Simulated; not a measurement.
Crystal: PdPt.

```xyz
2
Lattice="1.3834 0.7987 4.5604 -1.3834 0.7987 4.5604 0.0000 -1.5974 4.5604" Properties=species:S:1:pos:R:3 pbc="T T T"
Pt    0.0000    0.0000    6.8406
Pd    0.0000    0.0000    0.0000
```

The cell comes from a database or a generator and needn't be the stable form of this composition.

Base run:

| Property | Result |
| --- | --- |
| Program | unnamed code |
| Functional | PBEsol |
| Potentials or basis | all-electron LAPW, scalar-relativistic |
| Cutoff | 272 eV |
| Density cutoff | 1087 eV |
| Basis error allowed | 0.001 eV/atom |
| k mesh | 11 × 11 × 11 |
| Occupations | fermi-dirac, width 0.05 eV |
| Spin | no spin polarisation |

Its results: pressure -5.8 GPa.

Problem. The run is repeated on the same cell with these changes: k mesh from 11 × 11 × 11 to 8 × 8 × 8. What comes out?

Solution. Pressure -5.4 GPa.

Caveats: the k mesh is thin for a metal, which can move the energy by tens of meV per atom (some runs).

Not every run made on this cell is shown here.

Cost: of two timed runs behind this (PBEsol band structure; inputs of 2 atoms), the shorter took 79 s of wall time and the longer 80 s, on one thread of Arm Neoverse V2 or Intel Xeon at 2.5 GHz (Skylake/Cascade Lake). The hosts were shared with other jobs. The program was a development build.
